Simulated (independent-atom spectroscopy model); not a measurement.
## LaNiO₃: calculated X-ray and electron spectroscopy data

Density 7.249 g/cm³ (from a cell in the Crystallography Open Database); formula mass 246 g/mol; mass fractions La 56.6 %, Ni 23.9 %, O 19.5 %.

**Electron mean free paths.** Computed with TPP-2M (inelastic) and free-atom Dirac partial waves (elastic, transport); the effective attenuation length for overlayers is L = λ(1 − 0.738 ω) with albedo ω = λ/(λ + λ_tr). The TPP-2M gap parameter is set to 0, which shortens the paths if the solid is an insulator. Both formulas are extrapolated above 2 keV.

TPP-2M valence count per formula unit: 37; free-electron plasmon energy 30.1 eV.

| energy (eV) | inelastic λ (nm) | elastic (nm) | transport (nm) | albedo | attenuation length (nm) |
| --- | --- | --- | --- | --- | --- |
| 300 | 0.745 | 0.398 | 1.35 | 0.356 | 0.550 |
| 700 | 1.31 | 0.624 | 3.20 | 0.290 | 1.03 |
| 1000 | 1.70 | 0.765 | 4.91 | 0.257 | 1.38 |
| 1400 | 2.19 | 0.935 | 7.56 | 0.225 | 1.83 |
| 2000 | 2.90 | 1.16 | 12.2 | 0.192 | 2.49 |
| 3000 | 4.01 | 1.50 | 21.5 | 0.157 | 3.54 |
| 3980 | 5.04 | 1.81 | 32.4 | 0.135 | 4.54 |
| 4050 | 5.12 | 1.83 | 33.3 | 0.133 | 4.61 |

**X-ray fluorescence.** Simulated primary fluorescence of a thick homogeneous sample (Sherman equation, xraylib cascade cross sections); no secondary enhancement or detector response. Only a fixed set of main lines is modelled (Kα, Kβ; from Sc Lℓ, Lη, Lα, Lβ1-4,6,15, Lγ1-3; from Gd Mα and Mβ, which are rough), and Siegbahn partners within 80 eV are merged at their weighted mean. Lines under 1 keV or 0.3 % are left out.

Conditions: 8.048 keV photons, incidence 90°, take-off 30° from the surface.

| energy (keV) | assignment | relative intensity | depth (μm) |
| --- | --- | --- | --- |
| 4.121 | La Lℓ | 3.1 | 1.6 |
| 4.529 | La Lη | 1.4 | 1.9 |
| 4.649 | La Lα1,2 | 100.0 | 2.0 |
| 5.042 | La Lβ1 | 62.8 | 2.3 |
| 5.062 | La Lβ4 | 7.8 | 2.3 |
| 5.143 | La Lβ3 | 12.2 | 2.4 |
| 5.212 | La Lβ6 | 1.1 | 2.4 |
| 5.384 | La Lβ2,15 | 20.9 | 2.6 |
| 5.792 | La Lγ1 | 7.4 | 1.6 |
| 6.069 | La Lγ2,3 | 2.8 | 1.4 |

The depth is the 1/e sampling depth of each line in this geometry.

**Electron-excited X-ray lines.** Line intensities are computed for a thin foil, without absorption or detector efficiency. Only a fixed set of main lines is modelled (Kα, Kβ; from Sc Lℓ, Lη, Lα, Lβ1-4,6,15, Lγ1-3; from Gd Mα and Mβ, which are rough), and Siegbahn partners within 80 eV are merged at their weighted mean. Lines under 0.5 % are left out.

Conditions: 200 keV beam, spectrum up to 10 keV.

```csv
energy (keV),assignment,relative intensity
0.525,"O Kα1,2",100.0
0.743,Ni Lℓ,4.4
0.760,Ni Lη,1.1
0.851,"Ni Lα1,2",59.2
0.868,Ni Lβ1,16.3
0.940,"Ni Lβ3,4",3.2
4.121,La Lℓ,2.4
4.529,La Lη,0.74
4.649,"La Lα1,2",60.6
5.042,La Lβ1,26.9
5.062,La Lβ4,4.1
5.143,La Lβ3,6.3
5.212,La Lβ6,0.54
5.384,"La Lβ2,15",9.9
5.792,La Lγ1,4.5
6.069,"La Lγ2,3",2.4
7.472,"Ni Kα1,2",63.4
8.265,"Ni Kβ1,3",8.6
```
